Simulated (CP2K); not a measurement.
# TaSe2 (P-3m1) in CP2K: a series of runs

Runs on TaSe2. Level: PBE. Tasks: single point.

All numbers are computed with CP2K 2026.2; they aren't measurements. Logs are shortened: lines on timing, memory, paths and dates and some standing lists are left out, and cuts for length are marked.

## (1) The crystal as given

It takes space group P-3m1 (No. 164, trigonal). Conventional cell: a = 3.510 Å, b = 3.510 Å, c = 6.600 Å, α = 90.00°, β = 90.00°, γ = 120.00°. Ta (site symmetry -3m) has 6 Se at 2.60 Å as nearest neighbours. Around Se (site symmetry 3m) lie 3 Ta at 2.60 Å.

The cell is a database's computed one.

## (2) Single point, PBE

Contents of tase2_scf.inp:

```
&GLOBAL
  PROJECT tase2_scf
  RUN_TYPE ENERGY_FORCE
  PRINT_LEVEL LOW
&END GLOBAL
&FORCE_EVAL
  METHOD QS
  STRESS_TENSOR ANALYTICAL
  &DFT
    BASIS_SET_FILE_NAME BASIS_MOLOPT_UZH
    POTENTIAL_FILE_NAME POTENTIAL_UZH
    &MGRID
      CUTOFF 450
      REL_CUTOFF 60
      NGRIDS 4
    &END MGRID
    &QS
      METHOD GPW
      EPS_DEFAULT 1.0E-10
    &END QS
    &KPOINTS
      SCHEME MONKHORST-PACK 9 9 4
      GAMMA_CENTERED T
      SYMMETRY T
      SYMMETRY_BACKEND SPGLIB
    &END KPOINTS
    &SCF
      SCF_GUESS ATOMIC
      EPS_SCF 1.0E-6
      MAX_SCF 100
      ADDED_MOS 15
      CHOLESKY OFF
      EPS_EIGVAL 1.0E-7
      &DIAGONALIZATION ON
        ALGORITHM STANDARD
      &END DIAGONALIZATION
      &MIXING ON
        METHOD BROYDEN_MIXING
        ALPHA 0.4
        BETA 1.5
        NBUFFER 8
      &END MIXING
      &SMEAR ON
        METHOD GAUSSIAN
        SIGMA [eV] 0.020999999999999998
      &END SMEAR
    &END SCF
    &XC
      &XC_FUNCTIONAL PBE
      &END XC_FUNCTIONAL
    &END XC
    &PRINT
      &KPOINTS ON
      &END KPOINTS
      &MULLIKEN ON
      &END MULLIKEN
      &MO ON
        ENERGIES T
        OCCUPATION_NUMBERS T
        &EACH
          QS_SCF 0
        &END EACH
        ADD_LAST NUMERIC
      &END MO
      &E_DENSITY_CUBE ON
        STRIDE 1
      &END E_DENSITY_CUBE
      &V_HARTREE_CUBE ON
        STRIDE 1
      &END V_HARTREE_CUBE
      &ELF_CUBE ON
        STRIDE 1
      &END ELF_CUBE
    &END PRINT
  &END DFT
  &SUBSYS
    &CELL
      A 3.5098476785 0.0000000000 0.0000000000
      B -1.7549238393 3.0396172530 0.0000000000
      C 0.0000000000 0.0000000000 6.5995988500
      PERIODIC XYZ
    &END CELL
    &COORD
      SCALED
      Ta  0.0000000000 0.0000000000 0.0000000000
      Se  0.3333333333 0.6666666667 0.2466072700
      Se  0.6666666667 0.3333333333 0.7533927300
    &END COORD
    &KIND Ta
      BASIS_SET TZVP-MOLOPT-PBE-GTH-q13
      POTENTIAL GTH-PBE-q13
    &END KIND
    &KIND Se
      BASIS_SET TZVP-MOLOPT-PBE-GTH-q6
      POTENTIAL GTH-PBE-q6
    &END KIND
    &PRINT
      &ATOMIC_COORDINATES ON
      &END ATOMIC_COORDINATES
      &CELL ON
      &END CELL
    &END PRINT
  &END SUBSYS
  &PRINT
    &FORCES ON
    &END FORCES
    &STRESS_TENSOR ON
    &END STRESS_TENSOR
  &END PRINT
&END FORCE_EVAL
```

Potentials or basis: POTENTIAL_UZH Ta GTH-PBE-q13, Se GTH-PBE-q6; TZVP-MOLOPT-PBE-GTH basis.

The run is started by

```bash
$ OMP_NUM_THREADS=1 cp2k.psmp -i tase2_scf.inp -o tase2_scf.out
```

tase2_scf.out:

```text

 CP2K| version string:                                       CP2K version 2026.2
 CP2K| Input file name                                             tase2_scf.inp

 GLOBAL| Force Environment number                                              1
 GLOBAL| Basis set file name                                    BASIS_MOLOPT_UZH
 GLOBAL| Potential file name                                       POTENTIAL_UZH
 GLOBAL| MM Potential file name                                     MM_POTENTIAL
 GLOBAL| Coordinate file name                                      __STD_INPUT__
 GLOBAL| Method name                                                        CP2K
 GLOBAL| Project name                                                  tase2_scf
 GLOBAL| Run type                                                   ENERGY_FORCE
 GLOBAL| FFT library                                                       FFTW3
[... 6 lines left out ...]
 GLOBAL| Total number of message passing processes                             1
 GLOBAL| Number of threads for this process                                    1
 GLOBAL| CPU model name                                                  UNKNOWN

 CELL| Volume [angstrom^3]:                                            70.408438
 CELL| Vector a [angstrom]:       3.510     0.000     0.000   |a| =     3.509848
 CELL| Vector b [angstrom]:      -1.755     3.040     0.000   |b| =     3.509848
 CELL| Vector c [angstrom]:       0.000     0.000     6.600   |c| =     6.599599
 CELL| Angle (b,c), alpha [degree]:                                    90.000000
 CELL| Angle (a,c), beta  [degree]:                                    90.000000
 CELL| Angle (a,b), gamma [degree]:                                   120.000000
 CELL| Numerically orthorhombic:                                              NO
 CELL| Periodicity                                                           XYZ

 CELL_REF| Volume [angstrom^3]:                                        70.408438
 CELL_REF| Vector a [angstrom     3.510     0.000     0.000   |a| =     3.509848
 CELL_REF| Vector b [angstrom    -1.755     3.040     0.000   |b| =     3.509848
 CELL_REF| Vector c [angstrom     0.000     0.000     6.600   |c| =     6.599599
 CELL_REF| Angle (b,c), alpha [degree]:                                90.000000
 CELL_REF| Angle (a,c), beta  [degree]:                                90.000000
 CELL_REF| Angle (a,b), gamma [degree]:                               120.000000
 CELL_REF| Numerically orthorhombic:                                          NO
 CELL_REF| Periodicity                                                       XYZ
[... 10 lines left out ...]

  Total number of            - Atomic kinds:                                   2
                             - Atoms:                                          3
                             - Shell sets:                                     3
                             - Shells:                                        25
                             - Primitive Cartesian functions:                 14
                             - Cartesian basis functions:                     77
                             - Spherical basis functions:                     69

  Maximum angular momentum of- Orbital basis functions:                        3
                             - Local part of the GTH pseudopotential:          2
                             - Non-local part of the GTH pseudopotential:      4

 MODULE QUICKSTEP: ATOMIC COORDINATES IN ANGSTROM
[... 111 lines left out ...]
    14 Broy./Diag. 0.40E+00    2.2     0.00000855       -77.1222943896 -2.03E-05
    15 Broy./Diag. 0.40E+00    2.2     0.00000135       -77.1223107222 -1.63E-05
    16 Broy./Diag. 0.40E+00    2.2     0.00000125       -77.1223198615 -9.14E-06
    17 Broy./Diag. 0.40E+00    2.2     0.00000043       -77.1223205090 -6.47E-07

  *** SCF run converged in    17 steps ***

  Electronic density on regular grids:        -25.0000000001       -0.0000000001
  Core density on regular grids:               24.9999999963       -0.0000000037
  Total charge density on r-space grids:       -0.0000000038
  Total charge density g-space grids:          -0.0000000038

  Overlap energy of the core charge distribution:               0.00000000571750
  Self energy of the core charge distribution:               -126.42729417410544
  Core Hamiltonian energy:                                     27.48301283606765
  Hartree energy:                                              32.82734512186400
  Exchange-correlation energy:                                -11.00534888467990
  Smearing free energy correction:                             -0.00003541382614
  Fermi energy:                                                 0.24189722946817

  Total energy:                                               -77.12232050897825
  Total energy (extrapolated to sigma->0):                    -77.12230280206518

 MO| EIGENVALUES AND OCCUPATION NUMBERS FOR K POINT 1
 MO|
 MO|  Index      Eigenvalue [a.u.]        Eigenvalue [eV]             Occupation
 MO|      1              -2.281766             -62.090020               2.000000
 MO|      2              -1.066888             -29.031508               2.000000
 MO|      3              -1.062745             -28.918765               2.000000
 MO|      4              -1.057680             -28.780925               2.000000
 MO|      5              -0.241405              -6.568964               2.000000
 MO|      6              -0.227328              -6.185909               2.000000
[... 468 lines left out ...]
 MO|     27               0.860816              23.423983               0.000000
 MO|     28               0.884709              24.074163               0.000000
 MO| Sum:                                                              26.000000
 MO| E(Fermi):            0.241897 a.u.          6.582358 eV
 MO| Band gap:            0.075734 a.u.          2.060834 eV

 [... the levels of further k-points ...]

 The electron density is written in Cube    file format to the file:

 tase2_scf-ELECTRON_DENSITY-1_0.cube

 !-----------------------------------------------------------------------------!
                     Mulliken Population Analysis

 #  Atom  Element  Kind  Atomic population                           Net charge
       1     Ta       1         13.294405                             -0.294405
       2     Se       2          5.852798                              0.147202
       3     Se       2          5.852797                              0.147203
 # Total charge                             25.000000                 -0.000000

 !-----------------------------------------------------------------------------!

               ----- ELF is computed on the real space grid -----

 ELF is written in Cube    file format to the file:

 tase2_scf-ELF_S1-1_0.cube

 ENERGY| Total FORCE_EVAL ( QS ) energy [hartree]            -77.122320373776461

 FORCES| Atomic forces [hartree/bohr]
 FORCES|   Atom     x               y               z               |f|
 FORCES|      1  6.93764697E-10  2.73115958E-10 -1.83600589E-08   1.83751915E-08
 FORCES|      2  2.60653757E-08 -8.84658884E-08  5.76606847E-03   5.76606847E-03
 FORCES|      3 -2.67603258E-08  8.81954634E-08 -5.76605009E-03   5.76605009E-03
 FORCES| Sum    -1.18543637E-12  2.69095517E-12  2.69231668E-11
 FORCES| Total atomic force                                       2.70832681E-11

 STRESS| Analytical stress tensor [bar]
 STRESS|                        x                   y                   z
 STRESS|      x        7.19330728609E+03   7.80366889078E-02   1.60798383949E-03
 STRESS|      y        7.80366889078E-02   7.19322666073E+03   7.75637951997E-02
 STRESS|      z        1.60798383949E-03   7.75637951997E-02   2.71598904549E+04
 STRESS| 1/3 Trace                                             1.38488081339E+04
 STRESS| Determinant                                           1.40533664917E+12

 STRESS| Eigenvectors and eigenvalues of the analytical stress tensor [bar]
 STRESS|                        1                   2                   3
 STRESS| Eigenvalues   7.19317913905E+03   7.19335480747E+03   2.71598904552E+04
 STRESS|      x          -0.520113623791      0.854097077824      0.000000080549
 STRESS|      y           0.854097077817      0.520113623787      0.000003884665
 STRESS|      z          -0.000003275986     -0.000002089264      0.999999999992
```

Wall time 49 s (1 thread of Arm Neoverse V1, shared host); peak memory 0.33 GiB.

What came out:

- Free energy: -2098.6051 eV
- Pressure: 1.4 GPa
- Largest force: 0.297 eV/Å
- Band gap on the k mesh: none (metal or under the smearing width)
- Mulliken charges: Ta -0.29; Se +0.15 e

Forces on the atoms (eV/Å):
```
Ta   0.000  0.000  0.000
Se   0.000  0.000  0.297
Se   0.000  0.000 -0.297
```

Stress tensor (GPa, compression positive):
```
0.72 0.00 0.00
0.00 0.72 0.00
0.00 0.00 2.72
```

Caveat: Mulliken charges move with the basis; this functional lacks dispersion, which binds the layers, so the pressure and a relaxed spacing across them are unreliable; the basis of atomic orbitals isn't converged, which shifts pressures, moduli and gaps. The run has no spin-orbit coupling, so splittings on Ta are missing.

## (3) Single point, PBE

tase2_scf.inp: that of step 2 with these lines changed.

```diff
@@ -44,3 +44,3 @@
         METHOD GAUSSIAN
-        SIGMA [eV] 0.020999999999999998
+        SIGMA [eV] 0.022
       &END SMEAR
@@ -48,3 +48,7 @@
     &XC
-      &XC_FUNCTIONAL PBE
+      &XC_FUNCTIONAL
+        &GGA_X_PBE
+        &END GGA_X_PBE
+        &GGA_C_PBE
+        &END GGA_C_PBE
       &END XC_FUNCTIONAL
```

Potentials or basis: POTENTIAL_UZH Ta GTH-PBE-q13, Se GTH-PBE-q6; TZVP-MOLOPT-PBE-GTH basis.

The run is started by

```bash
$ OMP_NUM_THREADS=1 cp2k.psmp -i tase2_scf.inp -o tase2_scf.out
```

tase2_scf.out:

```text

 CP2K| version string:                                       CP2K version 2026.2
 CP2K| Input file name                                             tase2_scf.inp

 GLOBAL| Force Environment number                                              1
 GLOBAL| Basis set file name                                    BASIS_MOLOPT_UZH
 GLOBAL| Potential file name                                       POTENTIAL_UZH
 GLOBAL| MM Potential file name                                     MM_POTENTIAL
 GLOBAL| Coordinate file name                                      __STD_INPUT__
 GLOBAL| Method name                                                        CP2K
 GLOBAL| Project name                                                  tase2_scf
 GLOBAL| Run type                                                   ENERGY_FORCE
 GLOBAL| FFT library                                                       FFTW3
[... 6 lines left out ...]
 GLOBAL| Total number of message passing processes                             1
 GLOBAL| Number of threads for this process                                    1
 GLOBAL| CPU model name                                                  UNKNOWN

 CELL| Volume [angstrom^3]:                                            70.408438
 CELL| Vector a [angstrom]:       3.510     0.000     0.000   |a| =     3.509848
[... 674 lines left out ...]

               ----- ELF is computed on the real space grid -----

 ELF is written in Cube    file format to the file:

 tase2_scf-ELF_S1-1_0.cube

 ENERGY| Total FORCE_EVAL ( QS ) energy [hartree]            -77.122317221602572

 FORCES| Atomic forces [hartree/bohr]
 FORCES|   Atom     x               y               z               |f|
 FORCES|      1  6.93709328E-10  2.75674024E-10 -1.83605506E-08   1.83757190E-08
 FORCES|      2  2.60660446E-08 -8.84793794E-08  5.76595386E-03   5.76595386E-03
 FORCES|      3 -2.67609373E-08  8.82063939E-08 -5.76593547E-03   5.76593548E-03
 FORCES| Sum    -1.18330362E-12  2.68858390E-12  2.69378044E-11
 FORCES| Total atomic force                                       2.70974906E-11

 STRESS| Analytical stress tensor [bar]
 STRESS|                        x                   y                   z
 STRESS|      x        7.19659723814E+03   7.80359205136E-02   1.60763140231E-03
 STRESS|      y        7.80359205136E-02   7.19651664531E+03   7.75843404372E-02
 STRESS|      z        1.60763140231E-03   7.75843404372E-02   2.71648668377E+04
 STRESS| 1/3 Trace                                             1.38526602404E+04
 STRESS| Determinant                                           1.40688018348E+12

 STRESS| Eigenvectors and eigenvalues of the analytical stress tensor [bar]
 STRESS|                        1                   2                   3
 STRESS| Eigenvalues   7.19646911551E+03   7.19664476764E+03   2.71648668380E+04
 STRESS|      x          -0.520182176589      0.854055327926      0.000000080524
 STRESS|      y           0.854055327920      0.520182176585      0.000003885366
 STRESS|      z          -0.000003276430     -0.000002089870      0.999999999992
```

It took 48 s on 1 thread of Arm Neoverse V1, shared host; peak memory 0.33 GiB.

Results:

```yaml
Free_energy: -2098.6050 eV
Pressure: 1.4 GPa
Largest_force: 0.296 eV/Å
Band_gap_on_the_k_mesh: none (metal or under the smearing width)
Mulliken_charges: Ta -0.29; Se +0.15 e
```

Forces on the atoms (eV/Å):
```
Ta   0.000  0.000  0.000
Se   0.000  0.000  0.296
Se   0.000  0.000 -0.296
```

Levels at points of the mesh, in eV from the Fermi level:
| k point | band 9 | band 10 | band 11 | band 12 | band 13 | band 14 | band 15 | band 16 | band 17 | band 18 |
| --- | --- | --- | --- | --- | --- | --- | --- | --- | --- | --- |
| (0.00, 0.00, 0.00) | -3.23 | -1.37 | -0.17 | -0.17 | -0.02 | 0.17 | 0.17 | 3.89 | 3.89 | 4.25 |
| (0.00, 0.00, 0.50) | -3.22 | -3.21 | -0.26 | -0.26 | 0.16 | 0.16 | 0.72 | 4.12 | 4.12 | 5.84 |

Caveat: Mulliken charges move with the basis; this functional lacks dispersion, which binds the layers, so the pressure and a relaxed spacing across them are unreliable; the basis of atomic orbitals isn't converged, which shifts pressures, moduli and gaps. The run has no spin-orbit coupling, so splittings on Ta are missing.

## (4) Single point, PBE

tase2_scf.inp: that of step 3 with these lines changed.

```diff
@@ -14,3 +14,3 @@
       REL_CUTOFF 60
-      NGRIDS 4
+      NGRIDS 5
     &END MGRID
@@ -44,3 +44,3 @@
         METHOD GAUSSIAN
-        SIGMA [eV] 0.022
+        SIGMA [eV] 0.023
       &END SMEAR
@@ -48,7 +48,3 @@
     &XC
-      &XC_FUNCTIONAL
-        &GGA_X_PBE
-        &END GGA_X_PBE
-        &GGA_C_PBE
-        &END GGA_C_PBE
+      &XC_FUNCTIONAL PBE
       &END XC_FUNCTIONAL
@@ -68,11 +64,2 @@
       &END MO
-      &E_DENSITY_CUBE ON
-        STRIDE 1
-      &END E_DENSITY_CUBE
-      &V_HARTREE_CUBE ON
-        STRIDE 1
-      &END V_HARTREE_CUBE
-      &ELF_CUBE ON
-        STRIDE 1
-      &END ELF_CUBE
     &END PRINT
@@ -81,5 +68,4 @@
     &CELL
-      A 3.5098476785 0.0000000000 0.0000000000
-      B -1.7549238393 3.0396172530 0.0000000000
-      C 0.0000000000 0.0000000000 6.5995988500
+      ABC 3.5098476785 3.5098476785 6.5995988500
+      ALPHA_BETA_GAMMA 90.0000000000 90.0000000000 120.0000000007
       PERIODIC XYZ
```

The run is started by

```bash
$ OMP_NUM_THREADS=1 cp2k.psmp -i tase2_scf.inp -o tase2_scf.out
```

It took 44 s on 1 thread of Arm Neoverse V1, shared host; peak memory 0.33 GiB.

Results (log left out):

```yaml
Free_energy: -2098.6052 eV
Pressure: 1.4 GPa
Largest_force: 0.296 eV/Å
Band_gap_on_the_k_mesh: none (metal or under the smearing width)
Mulliken_charges: Ta -0.29; Se +0.15 e
```

Forces on the atoms (eV/Å):
```
Ta   0.000  0.000  0.000
Se   0.000  0.000  0.296
Se   0.000  0.000 -0.296
```

Stress tensor (GPa, compression positive):
```
0.72 0.00 0.00
0.00 0.72 0.00
0.00 0.00 2.72
```

Levels at points of the mesh, in eV from the Fermi level:
| k point | band 10 | band 11 | band 12 | band 13 | band 14 | band 15 | band 16 | band 17 |
| --- | --- | --- | --- | --- | --- | --- | --- | --- |
| (0.00, 0.00, 0.00) | -1.37 | -0.17 | -0.17 | -0.02 | 0.17 | 0.17 | 3.89 | 3.89 |
| (0.00, 0.00, 0.50) | -3.21 | -0.26 | -0.26 | 0.16 | 0.16 | 0.72 | 4.12 | 4.12 |

Caveat: Mulliken charges move with the basis; this functional lacks dispersion, which binds the layers, so the pressure and a relaxed spacing across them are unreliable; the basis of atomic orbitals isn't converged, which shifts pressures, moduli and gaps. Spin-orbit coupling is left out, which matters for the levels of Ta.

## (5) Single point, PBE

tase2_scf.inp: that of step 4 with these lines changed.

```diff
@@ -14,3 +14,3 @@
       REL_CUTOFF 60
-      NGRIDS 5
+      NGRIDS 4
     &END MGRID
@@ -44,3 +44,3 @@
         METHOD GAUSSIAN
-        SIGMA [eV] 0.023
+        SIGMA [eV] 0.024
       &END SMEAR
@@ -64,2 +64,11 @@
       &END MO
+      &E_DENSITY_CUBE ON
+        STRIDE 1
+      &END E_DENSITY_CUBE
+      &V_HARTREE_CUBE ON
+        STRIDE 1
+      &END V_HARTREE_CUBE
+      &ELF_CUBE ON
+        STRIDE 1
+      &END ELF_CUBE
     &END PRINT
@@ -68,4 +77,5 @@
     &CELL
-      ABC 3.5098476785 3.5098476785 6.5995988500
-      ALPHA_BETA_GAMMA 90.0000000000 90.0000000000 120.0000000007
+      A 3.5098476785 0.0000000000 0.0000000000
+      B -1.7549238393 3.0396172530 0.0000000000
+      C 0.0000000000 0.0000000000 6.5995988500
       PERIODIC XYZ
```

The run is started by

```bash
$ OMP_NUM_THREADS=1 cp2k.psmp -i tase2_scf.inp -o tase2_scf.out
```

Run time: 49 s. Hardware: 1 thread of Arm Neoverse V1, shared host; peak memory 0.33 GiB.

The run converged. Its results:

```
Free energy            : -2098.6052 eV
Pressure               : 1.4 GPa
Largest force          : 0.297 eV/Å
Band gap on the k mesh : none (metal or under the smearing width)
Mulliken charges       : Ta -0.29; Se +0.15 e
```

Forces in eV/Å, atoms in the order of the input:
```
Ta   0.000  0.000  0.000
Se   0.000  0.000  0.297
Se   0.000  0.000 -0.297
```

Stress tensor (GPa, compression positive):
```
0.72 0.00 0.00
0.00 0.72 0.00
0.00 0.00 2.72
```

Levels at points of the mesh, in eV from the Fermi level:
| k point | band 11 | band 12 | band 13 | band 14 | band 15 | band 16 |
| --- | --- | --- | --- | --- | --- | --- |
| (0.00, 0.00, 0.00) | -0.18 | -0.18 | -0.02 | 0.17 | 0.17 | 3.89 |
| (0.00, 0.00, 0.50) | -0.26 | -0.26 | 0.16 | 0.16 | 0.72 | 4.12 |

Caveat: Mulliken charges move with the basis; this functional lacks dispersion, which binds the layers, so the pressure and a relaxed spacing across them are unreliable; the basis of atomic orbitals isn't converged, which shifts pressures, moduli and gaps. Spin-orbit coupling is left out, which matters for the levels of Ta.

(Continued in part 2 of 2.)
